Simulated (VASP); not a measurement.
Write the native input for VASP 6.6.1 that does the following.

| Quantity | Value |
| --- | --- |
| Task | relaxation of cell and atoms |
| Functional | PBE |
| Potentials or basis | VASP PAW PBE potentials, release 64 (K_sv) |
| Cutoff | 600 eV |
| k mesh | 7 × 7 × 4 |
| Occupations | methfessel-paxton, width 0.1 eV |
| Spin | no spin polarisation |
| Further INCAR settings | ALGO = Normal; EDIFF = 1e-07; IBRION = 2; EDIFFG = -0.01; NSW = 40; ISIF = 3 |

The structure of K lies in POSCAR:

```
K
1.0
    0.0000000000     -3.3918728200     -3.3918728200
   -3.3918728200      0.0000000000     -3.3918728200
    3.3918728200      3.3918728200     -6.7837456400
K
2
Direct
    0.5143608800      0.4697265700      0.4854802800
    0.9856391200      0.0302734300      0.0145197200
```

This isn't the form of K at room conditions, which is bcc.

The cell isn't the ideal one: a zone-boundary wave of random shape, sigma 0.15 Å.

The input as run:

INCAR

```
PREC = Accurate
ENCUT = 600
EDIFF = 1E-7
ISMEAR = 1
SIGMA = 0.1
LREAL = F
LASPH = T
NELM = 100
ALGO = Normal
ISIF = 3
LWAVE = F
LCHARG = F
GGA = PE
IBRION = 2
NSW = 40
EDIFFG = -0.01
```

KPOINTS

```
Automatic mesh
0
Gamma
  7 7 4
```

Potentials or basis: VASP PAW PBE potentials, release 64 (K_sv).

The run is started by

```sh
$ cat potpaw_PBE.64/K_sv/POTCAR > POTCAR
$ mpirun -np 1 vasp_std > vasp.out
```

It gave:

```
Relaxed volume                         : 73.49 Å³/atom
Relaxed cell                           : a = 4.609 Å, b = 4.612 Å, c = 7.942 Å, α = 78.88°, β = 79.26°, γ = 63.25°
Space group after relaxing (to 0.05 Å) : P-1 (No. 2)
Energy gained by relaxing              : 10.9 meV/atom
Ionic steps                            : 17
Pressure after relaxing                : 0.0 GPa
Largest force after relaxing           : 0.009 eV/Å
Band gap on the k mesh                 : none (metal or under the smearing width)
```

Wall time 22 min on 1 thread of Intel(R) Xeon(R) 6975P-C (Granite Rapids), with other jobs on the host, peak memory 0.5 GiB.
